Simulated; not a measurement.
Equation of state of LuSe

```cif
data_structure
_symmetry_space_group_name_H-M 'Fm-3m'
_symmetry_Int_Tables_number 225
_cell_length_a 5.5760
_cell_length_b 5.5760
_cell_length_c 5.5760
_cell_angle_alpha 90.000
_cell_angle_beta 90.000
_cell_angle_gamma 90.000
_cell_volume 173.37
loop_
_atom_site_label
_atom_site_type_symbol
_atom_site_symmetry_multiplicity
_atom_site_Wyckoff_symbol
_atom_site_fract_x
_atom_site_fract_y
_atom_site_fract_z
_atom_site_occupancy
Lu1 Lu 4 a 0.00000 0.00000 0.00000 1
Se1 Se 4 b 0.50000 0.00000 0.00000 1
```

The runs use the primitive cell with vectors (0.000, 2.788, 2.788), (2.788, 0.000, 2.788), (2.788, 2.788, 0.000) Å, to which the k mesh refers.

The cell is COD entry 1538176, as deposited and not checked against the literature; nothing was relaxed.

No spin–orbit coupling, which matters for the heavy atoms here.

All numbers are computed: DFT, PBE, all-electron LAPW, scalar-relativistic; DFT, PBE, PAW with the program's default frozen-core files, scalar-relativistic.

For LAPW: a Γ-centred 9×9×9 k mesh, Fermi–Dirac smearing of 0.02 eV, basis error target 1 meV/atom, no spin polarisation. PAW takes a cutoff of 420 eV at this cell. The runs share mesh, smearing and spin set-up. Plane-wave (PAW) pressures include the program's estimate of the Pulay term.

The cell above is scaled evenly, with fractional coordinates and shape held.

```csv
V/V(cell),V (Å³/atom),"P, LAPW (GPa)","P, PAW (GPa)","free energy over the lowest listed, PAW (meV/atom)"
0.9405,20.382,9.71,9.70,56.4
0.9700,21.021,6.13,6.12,25.1
1.0000,21.671,3.02,3.01,6.7
1.0300,22.321,0.38,0.37,0.0
1.0600,22.971,-1.84,-1.85,3.0
```

Q: What do Birch–Murnaghan fits to the pressures give?

A: LAPW: V0 = 22.43 Å³/atom, B0 = 81 GPa, B0′ = 4.6; PAW: V0 = 22.43 Å³/atom, B0 = 81 GPa, B0′ = 4.6.

PAW's V0 lies -0.01 % from the all-electron value and its B0 0.0 %. Symmetry fixes shape and coordinates here, so this is the relaxed modulus.

Timing: 10 timed runs behind this (inputs of 2 atoms) needed 5.2 to 34 s of wall time each (median 16 s), on one thread (processor not recorded). Launch command: `dft run input.yaml --threads 1 --pin off --max-ram 2048MiB --backend cpu --events-out ev --progress --plain --runs-dir out`. The program was a development build.
